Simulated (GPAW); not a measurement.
Runs of GPAW 26.7.0 on CaO. It takes space group Fm-3m (No. 225, cubic). The conventional cell has a = 4.807 Å, b = 4.807 Å, c = 4.807 Å, α = 90.00°, β = 90.00°, γ = 90.00°. Ca (site symmetry m-3m) is surrounded by 6 O at 2.40 Å. O (site symmetry m-3m) has 6 Ca at 2.40 Å as nearest neighbours. The cell is a database's computed one.

```tsv
task	level	potentials or basis	cell	k mesh	cutoff (eV)	smearing	optimizer	fmax	max steps	convergence	band path	gap on the mesh (eV)	pressure (GPa)	V0 of scaled cells (Å³/atom)	relaxed volume (Å³/atom)	B0 (GPa)
relaxation of cell and atoms	PBE+D3(BJ)	GPAW PAW data sets (gpaw-data 1.2.1), pw	relaxed	10 × 10 × 10	800	fermi-dirac 0.05 eV	LBFGS	0.05 eV/Å	40	density=1e-05 forces=0.0001	-	3.69	0.0	-	13.75	-
band structure	MS2	GPAW PAW data sets (gpaw-data 1.2.1), pw	as given	8 × 8 × 8	800	fermi-dirac 0.05 eV	-	-	-	-	GXWKGLUWLK,UX	4.05	0.0	-	-	-
relaxation of cell and atoms	RPBE+D3(BJ)	the program's PAW data sets (release 1.2.1) made for this functional, pw	relaxed	10 × 10 × 10	800	fermi-dirac 0.05 eV	BFGS	0.02 eV/Å	100	density=1e-05 forces=0.0001	-	3.73	0.0	-	12.07	-
dielectric tensor	LDA	the program's PAW data sets (release 1.2.1) made for this functional, pw	as given	8 × 8 × 8	600	fermi-dirac 0.001 eV	-	-	-	-	-	3.53	-	-	-	-
equation of state	PBEsol	PAW data sets generated in the run's folder for this functional, pw	as given	10 × 10 × 10	800	fermi-dirac 0.05 eV	-	-	-	-	-	-	-	13.64	-	115
equation of state	PBE+D3	GPAW PAW data sets (gpaw-data 1.2.1), pw	as given	8 × 8 × 8	800	fermi-dirac 0.05 eV	-	-	-	-	-	-	-	13.84	-	110
relaxation of cell and atoms	PBEsol+D4	PAW data sets generated in the run's folder for this functional, pw	relaxed	10 × 10 × 10	800	fermi-dirac 0.05 eV	BFGS	0.02 eV/Å	60	density=1e-05 forces=0.0001	-	3.58	0.1	-	13.47	-
single point	PBEsol	PAW data sets generated in the run's folder for this functional, pw	as given	10 × 10 × 10	800	fermi-dirac 0.05 eV	-	-	-	-	-	3.59	(b)	-	-	-
band structure	r2SCAN	GPAW PAW data sets (gpaw-data 1.2.1), pw	as given	10 × 10 × 10	800	fermi-dirac 0.05 eV	-	-	-	-	GXWKGLUWLK,UX	4.24	0.0	-	-	-
equation of state	PBEsol+D3	PAW data sets generated in the run's folder for this functional, pw	as given	8 × 8 × 8	800	fermi-dirac 0.05 eV	-	-	-	-	-	-	-	13.39	-	(a)
band structure	RPBE	the program's PAW data sets (release 1.2.1) made for this functional, pw	as given	10 × 10 × 10	800	fermi-dirac 0.05 eV	-	-	-	-	GXWKGLUWLK,UX	3.80	5.9	-	-	-
```

Alike in all rows: no spin polarisation.

Q: Estimate the missing entries.

A: (a) 120; (b) -2.1.

Caveats: the real-space grid changes only in steps as the cell moves (some runs); the PAW data sets were made with another functional, which shifts forces and pressure a little (some runs); the long-wavelength limit can be off by a per cent or two (some runs).

A k mesh can miss the band edges.

Not every run made on this cell is shown here.

Timing: 11 timed runs behind this (inputs of 2 atoms) took 13 s to 4.5 min of wall time each (median 1.7 min), on one thread of various Arm Neoverse and Intel Xeon processors. Among them: PBEsol single point, 13 s; PBE+D3(BJ) cell relaxation, 60 s; PBEsol+D3 equation of state, 85 s; MS2 band structure, 1.7 min; RPBE+D3(BJ) cell relaxation, 1.8 min; r2SCAN band structure, 2.8 min. This isn't a like-for-like benchmark. The hosts were shared with other jobs.
